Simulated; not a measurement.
## V2Se2O9: what each run costs

Cell: 52 atoms, space group P2_1/c, a = 8.056 Å, b = 10.365 Å, c = 10.292 Å, α = 90.00°, β = 126.84°, γ = 90.00°.

All runs are DFT with the program on 4 threads of Arm Neoverse V2 (aarch64; 8 cores open to the job, memory cap 8.0 GiB, no GPU), a shared host.

Question: Rank the runs by wall time, shortest first.
A. single point at relaxed positions, r2SCAN, 500 eV, 3×2×3 k-points, smearing 0.02 eV
B. single point, PBE, 420 eV, 3×2×3 k-points, smearing 0.02 eV
C. relaxation of the ions, PBE, 420 eV, 3×2×3 k-points, smearing 0.02 eV

Answer: B (63 s, 4.3 GiB), A (1.9 min, 6.5 GiB), C (5.9 min, 4.5 GiB).
